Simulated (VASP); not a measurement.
# Bi2Te2Se in VASP: reference runs

How does Bi2Te2Se come out in PBE? The cell is run as given.

All numbers are computed with VASP 6.6.1; they aren't measurements. Logs are shortened: lines on timing, memory, paths and dates and some standing lists are left out, and cuts for length are marked.

**1. The cell of the first run**

The cell holds a slab with vacuum, 10 atoms: a = 4.322 Å, b = 4.322 Å, c = 32.809 Å, α = 90.00°, β = 90.00°, γ = 120.00°.

**2. Single point, PBE (the (0 0 1) slab of Bi2Te2Se, cut from the database cell, not relaxed)**

File INCAR:

```
SYSTEM = Bi2Te2Se
  PREC = Accurate
  ENCUT = 520
  EDIFF = 1E-7
  ISMEAR = -1
  SIGMA = 0.05
  LREAL = .False.
  LASPH = .True.
  NELM = 60
  ALGO = Normal
  ISIF = 2
  LWAVE = .False.
  LCHARG = .True.
  LDIPOL = .True.
  IDIPOL = 3
  DIPOL = 0.5 0.5 0.500
  GGA = PE
  LELF = .True.
  LVHAR = .True.
  LVACPOTAV = .True.
  NBANDS = 59
```

File KPOINTS:

```
Automatic mesh
0
Gamma
  7 7 1
  0 0 0
```

File POSCAR:

```
Bi2Te2Se
1.0
    4.3219375235      0.0000000000      0.0000000000
   -2.1609687617      3.7429076889      0.0000000000
    0.0000000000      0.0000000000     32.8094743886
Te Bi Se
4 4 2
Direct
    0.0000000000      0.0000000000      0.2285925069
    0.3333333333      0.6666666667      0.4487698571
    0.6666666667      0.3333333333      0.5512301429
    0.0000000000      0.0000000000      0.7714074931
    0.3333333333      0.6666666667      0.2821667735
    0.0000000000      0.0000000000      0.3951955905
    0.0000000000      0.0000000000      0.6048044095
    0.6666666667      0.3333333333      0.7178332265
    0.6666666667      0.3333333333      0.3386811820
    0.3333333333      0.6666666667      0.6613188180
```

Potentials or basis: VASP PAW PBE potentials, release 64 (Te, Bi_d, Se).

Launch:

```
cat potpaw_PBE.64/Te/POTCAR potpaw_PBE.64/Bi_d/POTCAR potpaw_PBE.64/Se/POTCAR > POTCAR
mpirun -np 1 vasp_std > vasp.out
```

OUTCAR:

```text
SYSTEM = Bi2Te2Se
   PREC = Accurate
   ENCUT = 520
   EDIFF = 1E-7
   ISMEAR = -1
   LREAL = .False.
   LASPH = .True.
   NELM = 60
   ISIF = 2
   GGA = PE

 ion  position               nearest neighbor table
   1  0.000  0.000  0.229-   5 3.05   5 3.05   5 3.05
   2  0.333  0.667  0.449-   6 3.05   6 3.05   6 3.05
   3  0.667  0.333  0.551-   7 3.05   7 3.05   7 3.05
   4  0.000  0.000  0.771-   8 3.05   8 3.05   8 3.05
   5  0.333  0.667  0.282-   1 3.05   1 3.05   1 3.05   9 3.11   9 3.11   9 3.11
   6  0.000  0.000  0.395-   2 3.05   2 3.05   2 3.05   9 3.11   9 3.11   9 3.11
   7  0.000  0.000  0.605-   3 3.05   3 3.05   3 3.05  10 3.11  10 3.11  10 3.11
   8  0.667  0.333  0.718-   4 3.05   4 3.05   4 3.05  10 3.11  10 3.11  10 3.11
   9  0.667  0.333  0.339-   6 3.11   5 3.11   5 3.11   6 3.11   6 3.11   5 3.11
  10  0.333  0.667  0.661-   7 3.11   8 3.11   8 3.11   7 3.11   7 3.11   8 3.11

  LATTYP: Found a hexagonal cell.
 ALAT       =     4.3219375235
 C/A-ratio  =     7.5913809976

  Lattice vectors:

 A1 = (   4.3219375235,   0.0000000000,   0.0000000000)
 A2 = (  -2.1609687617,   3.7429076889,   0.0000000000)
 A3 = (   0.0000000000,   0.0000000000,  32.8094743886)

Analysis of symmetry for initial positions (statically):
=====================================================================
 Subroutine PRICEL returns:
 Original cell was already a primitive cell.

 Routine SETGRP: Setting up the symmetry group for a
 hexagonal supercell.

 Subroutine GETGRP returns: Found 12 space group operations
 (whereof 12 operations were pure point group operations)
 out of a pool of 24 trial point group operations.

The static configuration has the point symmetry D_3d.

Analysis of symmetry for dynamics (positions and initial velocities):
=====================================================================
 Subroutine PRICEL returns:
 Original cell was already a primitive cell.

 Routine SETGRP: Setting up the symmetry group for a
 hexagonal supercell.

 Subroutine GETGRP returns: Found 12 space group operations
 (whereof 12 operations were pure point group operations)
 out of a pool of 24 trial point group operations.

The dynamic configuration has the point symmetry D_3d.

 Subroutine INISYM returns: Found 12 space group operations
 (whereof 12 operations are pure point group operations),
 and found     1 'primitive' translations

----------------------------------------------------------------------------------------

                                     Primitive cell

  volume of cell :     530.7462

  direct lattice vectors                    reciprocal lattice vectors
     4.321937523  0.000000000  0.000000000     0.231377708  0.133585982  0.000000000
    -2.160968762  3.742907689  0.000000000     0.000000000  0.267171964  0.000000000
     0.000000000  0.000000000 32.809474389     0.000000000  0.000000000  0.030479001

  length of vectors
     4.321937523  4.321937523 32.809474389     0.267171964  0.267171964  0.030479001

  position of ions in fractional coordinates (direct lattice)
     0.000000000  0.000000000  0.228592507
     0.333333333  0.666666667  0.448769857
     0.666666667  0.333333333  0.551230143
     0.000000000  0.000000000  0.771407493
     0.333333333  0.666666667  0.282166774
     0.000000000  0.000000000  0.395195591
     0.000000000  0.000000000  0.604804409
     0.666666667  0.333333333  0.717833226
     0.666666667  0.333333333  0.338681182
     0.333333333  0.666666667  0.661318818

  ion indices of the primitive-cell ions
   primitive index   ion index
                 1           1
                 2           2
                 3           3
                 4           4
                 5           5
                 6           6
                 7           7
                 8           8
                 9           9
                10          10

----------------------------------------------------------------------------------------

 KPOINTS: Automatic mesh

Automatic generation of k-mesh.
 Grid dimensions read from file:
 generate k-points for:    7    7    1

 Generating k-lattice:

  Cartesian coordinates                     Fractional coordinates (reciprocal lattice)
     0.033053958  0.019083712  0.000000000     0.142857143  0.000000000  0.000000000
     0.000000000  0.038167423  0.000000000     0.000000000  0.142857143  0.000000000
     0.000000000  0.000000000  0.030479001     0.000000000  0.000000000  1.000000000

  Length of vectors
     0.038167423  0.038167423  0.030479001

  Shift w.r.t. Gamma in fractional coordinates (k-lattice)
     0.000000000  0.000000000  0.000000000

 Subroutine IBZKPT returns following result:
 ===========================================

 Found      8 irreducible k-points:

 Following reciprocal coordinates:
            Coordinates               Weight
  0.000000  0.000000  0.000000      1.000000
  0.142857  0.000000  0.000000      6.000000
  0.285714  0.000000  0.000000      6.000000
  0.428571  0.000000  0.000000      6.000000
  0.142857  0.142857  0.000000      6.000000
  0.285714  0.142857  0.000000     12.000000
  0.428571  0.142857  0.000000      6.000000
  0.285714  0.285714  0.000000      6.000000
   k-points           NKPTS =      8   k-points in BZ     NKDIM =      8   number of bands    NBANDS=     59
   number of dos      NEDOS =    301   number of ions     NIONS =     10
   total plane-waves  NPLWV = 256000
   dimension x,y,z NGX =    32 NGY =   32 NGZ =  250
   dimension x,y,z NGXF=    64 NGYF=   64 NGZF=  500
   ions per type =               4   4   2
   NGX,Y,Z   is equivalent  to a cutoff of  12.31, 12.31, 12.67 a.u.
   NGXF,Y,Z  is equivalent  to a cutoff of  24.62, 24.62, 25.34 a.u.
 SYSTEM =  Bi2Te2Se
   PREC   = accura    normal or accurate (medium, high low for compatibility)
   ISTART =      0    job   : 0-new  1-cont  2-samecut
   ICHARG =      2    charge: 1-file 2-atom 10-const
   ISPIN  =      1    spin polarized calculation?
   LNONCOLLINEAR =      F non collinear calculations
   LSORBIT =      F    spin-orbit coupling
   LASPH  =      T    aspherical Exc in radial PAW
   ENCUT  =  520.0 eV  38.22 Ry    6.18 a.u.   8.04  8.04 61.00*2*pi/ulx,y,z
   NELM   =     60;   NELMIN=  2; NELMDL= -5     # of ELM steps
   EDIFF  = 0.1E-06   stopping-criterion for ELM
   LREAL  =      F    real-space projection
   EDIFFG = 0.1E-05   stopping-criterion for IOM
   NSW    =      0    number of steps for IOM
   IBRION =     -1    ionic relax: 0-MD 1-quasi-New 2-CG
   NFREE  =      0    steps in history (QN), initial steepest desc. (CG)
   ISIF   =      2    stress and relaxation
   ISYM   =      2    0-nonsym 1-usesym 2-fastsym
   POTIM  = 0.5000    time-step for ionic-motion
   TEBEG  =    0.0;   TEEND  =   0.0 temperature during run
   PSTRESS=    0.0 pullay stress
   NELECT =      96.0000    total number of electrons
   NUPDOWN=      -1.0000    fix difference up-down
   EMIN   =  10.00;   EMAX   =-10.00  energy-range for DOS
   EFERMI =   0.00;   METHOD = LEGACY
   ISMEAR =    -1;   SIGMA  =   0.05  broadening in eV -4-tet -1-fermi 0-gaus
   EFERMI_NEDOS =   21; number of points for ismear=-14 and -15
   IALGO  =     38    algorithm
   IMIX   =      4    mixing-type and parameters
     AMIX     =   0.40;   BMIX     =  1.00
     AMIX_MAG =   1.60;   BMIX_MAG =  1.00
  volume/ion in A,a.u.               =      53.07       358.17
  Fermi-wavevector in a.u.,A,eV,Ry     =   0.925841  1.749585 11.662656  0.857181
  Thomas-Fermi vector in A             =   2.051739
   LORBIT       =      0    0 simple, 1 ext, 2 COOP (PROOUT), +10 PAW based schemes
   GGA     = PE    functional components
   LHFCALC =     F    Hartree Fock is set to
   AEXX    =    0.0000 exact exchange contribution
   IVDW    =     0    specifies the selected vdW correction
   LEPSILON=     F    determine dielectric tensor
   LRPA    =     F    only Hartree local field effects (RPA)
 non-spin polarized calculation
  energy-cutoff  :      520.00
  volume of cell :      530.75
 maximum number of plane-waves:     14312
   NGX = 17   NGY = 17   NGZ =123

 dipolmoment           0.000000      0.000000     -0.000000 electrons x Angstroem

 number of electron      96.0000007 magnetization

 dipolmoment           0.000000      0.000000      0.000000 electrons x Angstroem

 Free energy of the ion-electron system (eV)
  ---------------------------------------------------
  ext. energy  EPLUGINS =         0.00000000
  ---------------------------------------------------
  free energy    TOTEN  =       -38.12694836 eV

  energy without entropy =      -38.12689364  energy(sigma->0) =      -38.12692100

 E-fermi :   1.4450     XC(G=0):  -6.1126

 val. band max:        1.0397744500   @ k =   0.0000   0.0000   0.0000
 cond. band min:       1.7714584685   @ k =   0.0000   0.0000   0.0000
 fundamental gap:      0.7316840185
 Fermi energy:         1.4450393709

 k-point     1 :       0.0000    0.0000    0.0000
  band No.  band energies     occupation
      1     -21.5979      2.00000
      2     -21.5979      2.00000
      3     -21.5979      2.00000
      4     -21.5979      2.00000
      5     -21.5957      2.00000
      6     -21.5957      2.00000
[... 51 lines left out ...]
     58       3.7079      0.00000
     59       3.7884      0.00000

 k-point     2 :       0.1429    0.0000    0.0000
  band No.  band energies     occupation
      1     -21.5995      2.00000
      2     -21.5995      2.00000
      3     -21.5968      2.00000
      4     -21.5968      2.00000
      5     -21.5951      2.00000
      6     -21.5950      2.00000
[... 361 lines left out ...]
     58       5.0782      0.00000
     59       5.3290      0.00000

 k-point     8 :       0.2857    0.2857    0.0000
  band No.  band energies     occupation
      1     -21.6013      2.00000
      2     -21.6013      2.00000
      3     -21.5989      2.00000
      4     -21.5989      2.00000
      5     -21.5950      2.00000
      6     -21.5950      2.00000
[... 51 lines left out ...]
     58       5.1568      0.00000
     59       5.3891      0.00000

------------------------ aborting loop because EDIFF is reached ----------------------------------------

  FORCE on cell =-STRESS in cart. coord.  units (eV):
  Direction    XX          YY          ZZ          XY          YZ          ZX
  --------------------------------------------------------------------------------------
  -------------------------------------------------------------------------------------
  Total        1.6815377      1.6815377      1.7028426      0.0000000     -0.0000000      0.0000000
  in kB        5.0761017      5.0761017      5.1404155      0.0000000     -0.0000000      0.0000000
  external PRESSURE =       5.0975396 kB  Pullay stress =       0.0000000 kB

 VOLUME and BASIS-vectors are now :
 -----------------------------------------------------------------------------
  energy-cutoff  :      520.00
  volume of cell :      530.75
      direct lattice vectors                 reciprocal lattice vectors
     4.321937523  0.000000000  0.000000000     0.231377708  0.133585982  0.000000000
    -2.160968762  3.742907689  0.000000000     0.000000000  0.267171964  0.000000000
     0.000000000  0.000000000 32.809474389     0.000000000  0.000000000  0.030479001

 POSITION                                       TOTAL-FORCE (eV/Angst)
 -----------------------------------------------------------------------------------
      0.00000      0.00000      7.50000        -0.000000     -0.000000     -0.115533
     -0.00000      2.49527     14.72390         0.000000      0.000000      0.160507
      2.16097      1.24764     18.08557         0.000000      0.000000     -0.160507
      0.00000      0.00000     25.30947        -0.000000      0.000000      0.115533
     -0.00000      2.49527      9.25774        -0.000000      0.000000      0.007874
      0.00000      0.00000     12.96616        -0.000000      0.000000     -0.068175
      0.00000      0.00000     19.84331         0.000000      0.000000      0.068175
      2.16097      1.24764     23.55173         0.000000     -0.000000     -0.007874
      2.16097      1.24764     11.11195         0.000000      0.000000      0.009030
     -0.00000      2.49527     21.69752        -0.000000      0.000000     -0.009030
 -----------------------------------------------------------------------------------
    total drift:                               -0.000000      0.000000      0.000000

  FREE ENERGIE OF THE ION-ELECTRON SYSTEM (eV)
  ---------------------------------------------------
  free  energy   TOTEN  =       -38.1269483573 eV

  energy  without entropy=      -38.1268936373  energy(sigma->0) =      -38.12692100

 vacuum level on the upper side and lower side of the slab         6.438         6.438
```

It took 6.7 min on 1 thread of Intel Xeon Platinum 8488C (Sapphire Rapids), shared host; peak memory 0.67 GiB.

What came out:

- Free energy: -38.1269 eV
- Largest force: 0.161 eV/Å
- Band gap on the k mesh: 0.73 eV, direct
- Ionisation potential of the upper face: 5.40 eV

Forces on the atoms (eV/Å):
```
Te   0.000  0.000 -0.116
Te   0.000  0.000  0.161
Te   0.000  0.000 -0.161
Te   0.000  0.000  0.116
Bi   0.000  0.000  0.008
Bi   0.000  0.000 -0.068
Bi   0.000  0.000  0.068
Bi   0.000  0.000 -0.008
Se   0.000  0.000  0.009
Se   0.000  0.000 -0.009
```

Caveat: spin-orbit coupling is left out, which as a rule narrows the gap of such compounds by several tenths of an eV.
